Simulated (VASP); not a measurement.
# Si2N2O (Cmc2_1) in VASP: a series of runs

One crystal, Si2N2O, is run at these levels: PBEsol, r2SCAN, TB-mBJ; tasks: band structure.

All numbers are computed with VASP 6.6.1; they aren't measurements. Logs are shortened: lines on timing, memory, paths and dates and some standing lists are left out, and cuts for length are marked.

## 1. Starting point

The structure is orthorhombic, space group Cmc2_1 (No. 36). Conventional cell: a = 8.928 Å, b = 5.519 Å, c = 4.867 Å, α = 90.00°, β = 90.00°, γ = 90.00°. Si (site symmetry 1) has 1 O at 1.63 Å and 3 N at 1.73 Å as nearest neighbours. N (site symmetry 1) is surrounded by 3 Si at 1.73 Å. Around O (site symmetry m) lie 2 Si at 1.63 Å.

The cell comes from a database or a generator and needn't be the stable form of this composition.

## 2. Band structure, PBEsol

Input file INCAR:

```
ALGO = Fast ; EDIFF = 1E-7
ENCUT = 520 ; GGA = PS
ISIF = 2 ; ISMEAR = 0
LASPH = T ; LCHARG = F
LREAL = F ; LWAVE = F
NELM = 60 ; PREC = Accurate
SIGMA = 0.02
```

Input file KPOINTS:

```
k-points
0
Gamma
  4 4 4
```

Input file POSCAR:

```
Si2N2O
1.0
    4.4640200000     -2.7596800000      0.0000000000
    4.4640200000      2.7596800000      0.0000000000
    0.0000000000      0.0000000000      4.8669700000
Si N O
4 4 2
Direct
    0.0260900000      0.3274600000      0.2710200000
    0.9739100000      0.6725400000      0.7710200000
    0.3274600000      0.0260900000      0.7710200000
    0.6725400000      0.9739100000      0.2710200000
    0.0944900000      0.3425100000      0.6160400000
    0.9055100000      0.6574900000      0.1160400000
    0.3425100000      0.0944900000      0.1160400000
    0.6574900000      0.9055100000      0.6160400000
    0.7890900000      0.2109100000      0.2186000000
    0.2109100000      0.7890900000      0.7186000000
```

Input file KPOINTS_OPT:

```
path GXSRAZGYX1A1TY,ZT
15
line-mode
reciprocal
 0.0000000000  0.0000000000  0.0000000000  G
 0.3455443912 -0.3455443912  0.0000000000  X

 0.3455443912 -0.3455443912  0.0000000000  X
 0.0000000000 -0.5000000000  0.0000000000  S

 0.0000000000 -0.5000000000  0.0000000000  S
 0.0000000000 -0.5000000000 -0.5000000000  R

 0.0000000000 -0.5000000000 -0.5000000000  R
 0.3455443912 -0.3455443912 -0.5000000000  A

 0.3455443912 -0.3455443912 -0.5000000000  A
 0.0000000000  0.0000000000 -0.5000000000  Z

 0.0000000000  0.0000000000 -0.5000000000  Z
 0.0000000000  0.0000000000  0.0000000000  G

 0.0000000000  0.0000000000  0.0000000000  G
-0.5000000000 -0.5000000000  0.0000000000  Y

-0.5000000000 -0.5000000000  0.0000000000  Y
-0.3455443912 -0.6544556088  0.0000000000  X1

-0.3455443912 -0.6544556088  0.0000000000  X1
-0.3455443912 -0.6544556088 -0.5000000000  A1

-0.3455443912 -0.6544556088 -0.5000000000  A1
-0.5000000000 -0.5000000000 -0.5000000000  T

-0.5000000000 -0.5000000000 -0.5000000000  T
-0.5000000000 -0.5000000000  0.0000000000  Y

 0.0000000000  0.0000000000 -0.5000000000  Z
-0.5000000000 -0.5000000000 -0.5000000000  T
```

Potentials or basis: VASP PAW PBE potentials, release 64 (Si, N, O).

On the command line:

```
$ cat potpaw_PBE.64/Si/POTCAR potpaw_PBE.64/N/POTCAR potpaw_PBE.64/O/POTCAR > POTCAR
$ mpirun -np 1 vasp_std > vasp.out
```

OUTCAR:

```text
EDIFF = 1E-7
   ENCUT = 520
   GGA = PS
   ISIF = 2
   ISMEAR = 0
   LASPH = T
   LREAL = F
   NELM = 60
   PREC = Accurate

 ion  position               nearest neighbor table
   1  0.026  0.327  0.271-   9 1.63   5 1.73   6 1.73   7 1.73   3 2.95   3 2.95   2 2.97   2 2.97
                             4 3.05   4 3.05
   2  0.974  0.673  0.771-  10 1.63   6 1.73   5 1.73   8 1.73   4 2.95   4 2.95   1 2.97   1 2.97
                             3 3.05   3 3.05
   3  0.327  0.026  0.771-  10 1.63   7 1.73   8 1.73   5 1.73   1 2.95   1 2.95   4 2.97   4 2.97
                             2 3.05   2 3.05
   4  0.673  0.974  0.271-   9 1.63   8 1.73   7 1.73   6 1.73   2 2.95   2 2.95   3 2.97   3 2.97
                             1 3.05   1 3.05
   5  0.094  0.343  0.616-   1 1.73   2 1.73   3 1.73
   6  0.906  0.657  0.116-   2 1.73   1 1.73   4 1.73
   7  0.343  0.094  0.116-   3 1.73   4 1.73   1 1.73
   8  0.657  0.906  0.616-   4 1.73   3 1.73   2 1.73
   9  0.789  0.211  0.219-   4 1.63   1 1.63
  10  0.211  0.789  0.719-   2 1.63   3 1.63

  LATTYP: Found a base centered orthorhombic cell.
 ALAT       =     5.5193600000
 B/A-ratio  =     1.6175860969
 C/A-ratio  =     0.8817997014

  Lattice vectors:

 A1 = (  -4.4640200000,  -2.7596800000,   0.0000000000)
 A2 = (   4.4640200000,  -2.7596800000,   0.0000000000)
 A3 = (   0.0000000000,   0.0000000000,   4.8669700000)

Analysis of symmetry for initial positions (statically):
=====================================================================
 Subroutine PRICEL returns:
 Original cell was already a primitive cell.

 Routine SETGRP: Setting up the symmetry group for a
 base centered orthorhombic supercell.

 Subroutine GETGRP returns: Found  4 space group operations
 (whereof  2 operations were pure point group operations)
 out of a pool of  8 trial point group operations.

The static configuration has the point symmetry C_1h.
 The point group associated with its full space group is C_2v.

Analysis of symmetry for dynamics (positions and initial velocities):
=====================================================================
 Subroutine PRICEL returns:
 Original cell was already a primitive cell.

 Routine SETGRP: Setting up the symmetry group for a
 base centered orthorhombic supercell.

 Subroutine GETGRP returns: Found  4 space group operations
 (whereof  2 operations were pure point group operations)
 out of a pool of  8 trial point group operations.

The dynamic configuration has the point symmetry C_1h.
[... 122 lines left out ...]
   PSTRESS=    0.0 pullay stress
   NELECT =      48.0000    total number of electrons
   NUPDOWN=      -1.0000    fix difference up-down
   EMIN   =  10.00;   EMAX   =-10.00  energy-range for DOS
   EFERMI =   0.00;   METHOD = LEGACY
   ISMEAR =     0;   SIGMA  =   0.02  broadening in eV -4-tet -1-fermi 0-gaus
   EFERMI_NEDOS =   21; number of points for ismear=-14 and -15
   IALGO  =     68    algorithm
   IMIX   =      4    mixing-type and parameters
     AMIX     =   0.40;   BMIX     =  1.00
     AMIX_MAG =   1.60;   BMIX_MAG =  1.00
  volume/ion in A,a.u.               =      11.99        80.92
  Fermi-wavevector in a.u.,A,eV,Ry     =   1.206509  2.279972 19.805526  1.455665
  Thomas-Fermi vector in A             =   2.342175
   LORBIT       =      0    0 simple, 1 ext, 2 COOP (PROOUT), +10 PAW based schemes
   GGA     = PS    functional components
   LHFCALC =     F    Hartree Fock is set to
   AEXX    =    0.0000 exact exchange contribution
   IVDW    =     0    specifies the selected vdW correction
   LEPSILON=     F    determine dielectric tensor
   LRPA    =     F    only Hartree local field effects (RPA)
 non-spin polarized calculation
 RMM-DIIS sequential band-by-band and
 Gauss-broadening in eV      SIGMA  =   0.02
  energy-cutoff  :      520.00
  volume of cell :      119.92
 maximum number of plane-waves:      3242
   NGX = 19   NGY = 19   NGZ = 19

 number of electron      47.9999999 magnetization

 Free energy of the ion-electron system (eV)
  ---------------------------------------------------
  ext. energy  EPLUGINS =         0.00000000
  ---------------------------------------------------
  free energy    TOTEN  =       -85.09765360 eV

  energy without entropy =      -85.09765360  energy(sigma->0) =      -85.09765360

 E-fermi :   4.0532     XC(G=0):  -9.9414

 val. band max:        3.8883668503   @ k =   0.0000   0.0000   0.0000
 cond. band min:       8.8300114541   @ k =   0.0000   0.0000   0.0000
 fundamental gap:      4.9416446038
 Fermi energy:         4.0531943626

 k-point     1 :       0.0000    0.0000    0.0000
  band No.  band energies     occupation
      1     -15.3921      2.00000
      2     -14.8861      2.00000
      3     -12.2790      2.00000
      4     -10.5523      2.00000
      5     -10.3765      2.00000
      6     -10.2967      2.00000
[... 682 lines left out ...]
     29      11.6411      0.00000
     30      11.6610      0.00000

------------------------ aborting loop because EDIFF is reached ----------------------------------------

  FORCE on cell =-STRESS in cart. coord.  units (eV):
  Direction    XX          YY          ZZ          XY          YZ          ZX
  --------------------------------------------------------------------------------------
  -------------------------------------------------------------------------------------
  Total        0.1239874      0.1165883      0.0583011      0.0000000      0.0000000      0.0000000
  in kB        1.6565885      1.5577294      0.7789579      0.0000000      0.0000000      0.0000000
  external PRESSURE =       1.3310919 kB  Pullay stress =       0.0000000 kB

 VOLUME and BASIS-vectors are now :
 -----------------------------------------------------------------------------
  energy-cutoff  :      520.00
  volume of cell :      119.92
      direct lattice vectors                 reciprocal lattice vectors
     4.464020000 -2.759680000  0.000000000     0.112006667 -0.181180427  0.000000000
     4.464020000  2.759680000  0.000000000     0.112006667  0.181180427  0.000000000
     0.000000000  0.000000000  4.866970000     0.000000000  0.000000000  0.205466646

 POSITION                                       TOTAL-FORCE (eV/Angst)
 -----------------------------------------------------------------------------------
      1.57825      0.83168      1.31905         0.003425      0.000928      0.001891
      7.34979     -0.83168      3.75253        -0.003425     -0.000928      0.001891
      1.57825     -0.83168      3.75253         0.003425     -0.000928      0.001891
      7.34979      0.83168      1.31905        -0.003425      0.000928      0.001891
      1.95078      0.68446      2.99825        -0.000722     -0.002593     -0.002490
      6.97726     -0.68446      0.56476         0.000722      0.002593     -0.002490
      1.95078     -0.68446      0.56476        -0.000722      0.002593     -0.002490
      6.97726      0.68446      2.99825         0.000722     -0.002593     -0.002490
      4.46402     -1.59559      1.06392         0.000000      0.006827      0.001198
      4.46402      1.59559      3.49740         0.000000     -0.006827      0.001198
 -----------------------------------------------------------------------------------
    total drift:                               -0.000000      0.000000     -0.000954

  FREE ENERGIE OF THE ION-ELECTRON SYSTEM (eV)
  ---------------------------------------------------
  free  energy   TOTEN  =       -85.0976535972 eV

  energy  without entropy=      -85.0976535972  energy(sigma->0) =      -85.09765360
```

Wall time 4.5 min (1 thread of AMD EPYC 9R45 (Zen 5), shared host); peak memory 0.26 GiB.

Results:

```
Free energy             : -85.0977 eV
Pressure                : 0.1 GPa
Largest force           : 0.007 eV/Å
Band gap on the k mesh  : 4.94 eV, direct
Band gap along the path : 4.94 eV, direct
```

Forces in eV/Å, atoms in the order of the input:
```
Si   0.003  0.001  0.002
Si  -0.003 -0.001  0.002
Si   0.003 -0.001  0.002
Si  -0.003  0.001  0.002
N   -0.001 -0.003 -0.002
N    0.001  0.003 -0.002
N   -0.001  0.003 -0.002
N    0.001 -0.003 -0.002
O    0.000  0.007  0.001
O    0.000 -0.007  0.001
```

Levels at the corners of the path, in eV from the valence-band top:
```csv
point,band 21,band 22,band 23,band 24,band 25,band 26,band 27,band 28
Γ,-1.70,-1.07,-0.86,0.00,4.94,6.33,6.38,7.17
X,-2.09,-1.10,-0.70,-0.54,6.43,6.77,7.12,7.31
X,-2.09,-1.10,-0.70,-0.54,6.43,6.77,7.12,7.31
S,-1.85,-1.31,-0.72,-0.42,6.74,6.76,6.90,6.96
S,-1.85,-1.31,-0.72,-0.42,6.74,6.76,6.90,6.96
R,-1.48,-1.48,-0.69,-0.69,6.75,6.75,6.85,6.85
R,-1.48,-1.48,-0.69,-0.69,6.75,6.75,6.85,6.85
A,-1.32,-1.32,-1.04,-1.04,6.50,6.50,6.96,6.96
A,-1.32,-1.32,-1.04,-1.04,6.50,6.50,6.96,6.96
Z,-1.46,-1.46,-0.23,-0.23,5.70,5.70,6.27,6.27
Z,-1.46,-1.46,-0.23,-0.23,5.70,5.70,6.27,6.27
Γ,-1.70,-1.07,-0.86,0.00,4.94,6.33,6.38,7.17
Γ,-1.70,-1.07,-0.86,0.00,4.94,6.33,6.38,7.17
Y,-2.20,-0.98,-0.48,-0.26,6.24,6.54,6.96,7.30
Y,-2.20,-0.98,-0.48,-0.26,6.24,6.54,6.96,7.30
X1,-2.09,-1.10,-0.70,-0.54,6.43,6.77,7.12,7.31
X1,-2.09,-1.10,-0.70,-0.54,6.43,6.77,7.12,7.31
A1,-1.32,-1.32,-1.04,-1.04,6.50,6.50,6.96,6.96
A1,-1.32,-1.32,-1.04,-1.04,6.50,6.50,6.96,6.96
T,-1.59,-1.59,-0.64,-0.64,5.95,5.95,6.88,6.88
T,-1.59,-1.59,-0.64,-0.64,5.95,5.95,6.88,6.88
Y,-2.20,-0.98,-0.48,-0.26,6.24,6.54,6.96,7.30
Z,-1.46,-1.46,-0.23,-0.23,5.70,5.70,6.27,6.27
T,-1.59,-1.59,-0.64,-0.64,5.95,5.95,6.88,6.88
```

Caveat: the PAW data sets were made with another functional, which shifts forces and pressure a little.

(Continued in part 2 of 2.)
